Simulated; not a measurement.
# In2O3: frozen normal mode

The calculation used DFT LDA, scalar-relativistic, plane waves, PAW. Settings: plane waves to 420 eV, k-mesh 6×6×6 (Γ-centred), Gaussian smearing 0.05 eV. No spin polarisation. Energies are free energies at this smearing, counted from the undisturbed cell; pressure is positive in compression.

Zero of the scan (relaxed at this level; this form isn't the usual structure):

```
In O
1.0
     2.73089    1.57668    4.79072
    -2.73089    1.57668    4.79072
     0.00000   -3.15336    4.79072
In O
4 6
Cartesian
  0.0000 0.0000 5.1406
  0.0000 0.0000 2.0455
  0.0000 0.0000 9.2315
  0.0000 0.0000 12.3267
  -1.1168 1.5767 8.3838
  -0.8071 -1.7555 8.3838
  1.9238 0.1788 8.3838
  1.1168 -1.5767 5.9884
  0.8071 1.7555 5.9884
  -1.9238 -0.1788 5.9884
```

A zone-centre mode of this cell is frozen in: each atom moves by x times its row below, so x is the largest displacement.
```
atom ux uy uz
 In1   0.000   0.000  -0.188
 In2   0.000   0.000  -0.188
 In3   0.000   0.000  -0.188
 In4   0.000   0.000  -0.188
  O5   0.000   0.434   0.901
  O6  -0.376  -0.217   0.901
  O7   0.376  -0.217   0.901
  O8   0.000   0.434   0.901
  O9  -0.376  -0.217   0.901
 O10   0.376  -0.217   0.901
```

| x (Å) | ΔE (meV/cell) | force along the mode (eV/Å) | pressure (GPa) | gap on the mesh (eV) |
| --- | --- | --- | --- | --- |
| -0.2000 | 593.3 | 6.04 | 1.7 | 1.07 |
| -0.1000 | 146.2 | 2.94 | 0.4 | 1.24 |
| 0.0000 | 0.0 | 0.00 | 0.0 | 1.29 |
| 0.0250 | 9.1 | -0.73 | 0.0 | 1.29 |
| 0.0500 | 36.4 | -1.46 | 0.1 | 1.29 |
| 0.0750 | 82.1 | -2.19 | 0.2 | 1.28 |
| 0.1250 | 229.1 | -3.69 | 0.6 | 1.21 |
| 0.1500 | 331.0 | -4.46 | 0.9 | 1.16 |
| 0.1750 | 452.3 | -5.24 | 1.3 | 1.12 |

By symmetry 0.2000 repeats -0.2000, -0.1500 repeats 0.1500, 0.1000 repeats -0.1000, -0.0500 repeats 0.0500 in energy, with the opposite slope along the path.

Run times: 9 of the runs behind this (LDA single point; inputs of 10 atoms) took 11 to 27 s of wall time each (median 11 s), on 2 threads of Arm Neoverse V2 or Intel Xeon at 2.5 GHz (Skylake/Cascade Lake). Launch command: `dft run input.yaml --threads 2 --pin off --max-ram 5120MiB --backend cpu --events-out ev --progress --plain --runs-dir out`. The hosts were shared with other jobs. The program was a development build.
